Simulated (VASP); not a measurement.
Wanted: the native input for a VASP 6.6.1 run.

```
Task                   : single point
Functional             : PBEsol
Potentials or basis    : VASP PAW PBE potentials, release 64 (S, Mg)
Cutoff                 : 520 eV
k mesh                 : 6 × 6 × 7
Occupations            : fermi-dirac, width 0.05 eV
Spin                   : no spin polarisation
Ladder                 : free
Further INCAR settings : ALGO = Normal; EDIFF = 1e-07; NBANDS = 18
```

The structure of MgS3 lies in POSCAR:

```
MgS3
1.0
    4.2306340600      0.0000000000      0.0000000000
    0.0000000000      4.8304456300      0.0000000000
    0.0000000000      0.0000000000      3.6644349600
S Mg
3 1
Direct
    0.5000000000      0.5000000000      0.6547202200
    0.0000000000      0.0000000000      0.3452517700
    0.5000000000      0.0000000000      0.5568638200
    0.0000000000      0.5000000000      0.1098351900
```

The cell comes from a database or a generator and needn't be the stable form of this composition.

The input as run:

INCAR

```
PREC = Accurate
ENCUT = 520
EDIFF = 1E-7
ISMEAR = -1
SIGMA = 0.05
LREAL = F
LASPH = T
NELM = 100
ALGO = Normal
ISIF = 2
LWAVE = F
LCHARG = F
GGA = PS
NBANDS = 18
```

KPOINTS

```
regular mesh
0
Gamma
  6 6 7
```

Potentials or basis: VASP PAW PBE potentials, release 64 (S, Mg).

Launch:

```console
$ cat potpaw_PBE.64/S/POTCAR potpaw_PBE.64/Mg/POTCAR > POTCAR
$ mpirun -np 1 vasp_std > vasp.out
```

Results of the run:

```yaml
Pressure: -1.9 GPa
Largest_force: 0.056 eV/Å
Band_gap_on_the_k_mesh: none (metal or under the smearing width)
```

Caveat: the PAW data sets were made with another functional, which shifts forces and pressure a little.

Wall time 22 s on 1 thread of Intel(R) Xeon(R) 6975P-C (Granite Rapids), with other jobs on the host, peak memory 0.22 GiB.
